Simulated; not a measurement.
YF₃: field gradients at two levels of theory

Cell: a Materials Project structure (computed, not necessarily an observed phase), taken as it stands.

Space group P-3c1 (No. 165); a = 6.7593, c = 6.9443 Å, γ = 120.00°.

```
site  Wyckoff  site symmetry       x       y       z
   Y       6f            .2.  0.6545  0.0000  0.7500
  F7      12g              1  0.3069  0.9332  0.9211
 F19       4d            3..  0.6667  0.3333  0.8180
 F23       2a            32.  0.0000  0.0000  0.7500
```

One atom of each set is listed.

First run. Method: Kohn–Sham DFT, PBE, plane waves and PAW, scalar-relativistic, 420 eV cutoff, Γ-centred 4×4×4 k-points, Fermi–Dirac smearing 0.02 eV.

```tsv
site	V_zz (10²¹ V/m²)	η
Y	-3.23	0.91
F7	-3.66	0.43
F19	-5.46	0.00
F23	-4.11	0.00
```

Second run. The same atoms and settings, except that the functional is r2SCAN and the cutoff is 500 eV.

Problem. What does the second run give?

Solution. 

```
site   V_zz     η  change of V_zz
   Y  -3.34  0.91           -0.11
  F7  -3.44  0.39           +0.22
 F19  -5.22  0.00           +0.24
 F23  -3.69  0.00           +0.42
```

The largest change of V_zz is on F23, from -4.11 to -3.69. In per cent, |V_zz| changes by +3 on Y, -10 to -4 on F (all sites that start above 0.5).

Without spin–orbit coupling (the program notes it for Y) the gradients can shift by some per cent, and by up to a factor of two, as the program warns.
For the first run: At this cell the principal stresses reach 5 GPa in size with PBE, which can matter for small gradients.

Cost: of two timed runs behind this (inputs of 24 atoms), the shorter needed 42 s of wall time and the longer 86 s, on one thread of Intel Xeon Platinum 8488C (Sapphire Rapids). Launch command: `dft run input.yaml --threads 1 --pin off --max-ram 2560MiB --backend cpu --events-out ev --progress --plain --runs-dir out`. The hosts were shared, and the program was a development build.
